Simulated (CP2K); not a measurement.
# MnO under changes of volume

One of the cells (10.999 Å³/atom); the others are scaled copies at fixed shape and fractional positions:

```xyz
2
Lattice="3.1451 0.0000 0.0000 1.5725 2.7237 0.0000 1.5725 0.9079 2.5679" Properties=species:S:1:pos:R:3 pbc="T T T"
Mn    0.0000    0.0000    0.0000
O     3.1451    1.8158    1.2840
```

The cell is a database's computed one.

```yaml
Program: CP2K 2026.2
Functional: PBEsol
Potentials_or_basis: GTH_POTENTIALS Mn GTH-PBE-q15; POTENTIAL_UZH O GTH-PBE-q6; TZVP-MOLOPT-SR-GTH, TZVP-MOLOPT-PBE-GTH basis
Density_cutoff: 8163 eV
k_mesh: 10 × 10 × 10
Occupations: fermi-dirac, width 0.05 eV
Spin: collinear spin, ferromagnetic start
Starting_moments: "[4.0, 0.0] μB"
```

| volume (Å³/atom) | energy over the lowest point (meV/atom) | pressure (GPa) | moment (μB per cell) |
| --- | --- | --- | --- |
| 10.339 | 2.28 | 2.1 | 4.68 |
| 10.559 | 0.00 | 0.3 | 4.77 |
| 10.779 | 0.26 | -2.5 | 4.80 |
| 10.999 | 5.63 | -5.2 | 4.82 |
| 11.219 | ? | ? | ? |
| 11.439 | 24.63 | -8.8 | 4.91 |
| 11.659 | 37.71 | -10.6 | 4.94 |

What does the run at 11.219 Å³/atom give?

Energy over the lowest point 14.04 meV/atom; pressure -7.1 GPa; moment 4.87 μB per cell.

Worked out: A Birch-Murnaghan fit of order 3 (a polynomial in V^(-2/3)) to the other rows has its minimum at 10.60 Å³/atom with B0 = V·E''(V) = 141 GPa and B' = 5.1. It gives 13.62 meV/atom at 11.219 Å³/atom, against the run's 14.04, and -dE/dV = -6.9 GPa, against -7.1. A parabola through the other rows of the moment, of slope 0.162 μB per Å³/atom there, gives 4.88 μB, against the run's 4.87.

Energies are extrapolated to zero smearing.

Caveats: the potentials were made for another functional, which shifts forces and pressure; the basis of atomic orbitals isn't converged, which shifts pressures, moduli and gaps; a cell with one magnetic atom can't hold antiferromagnetic order, which such compounds often take.

Cost: 7 timed runs behind this (PBEsol single point; inputs of 2 atoms) took 1.7 to 3 min of wall time each (median 2 min), on 2 threads of Arm Neoverse V1. Launch command: `OMP_NUM_THREADS=2 cp2k.psmp -i mno_eos.inp -o mno_eos.out`. The hosts were shared, so the times are rough.
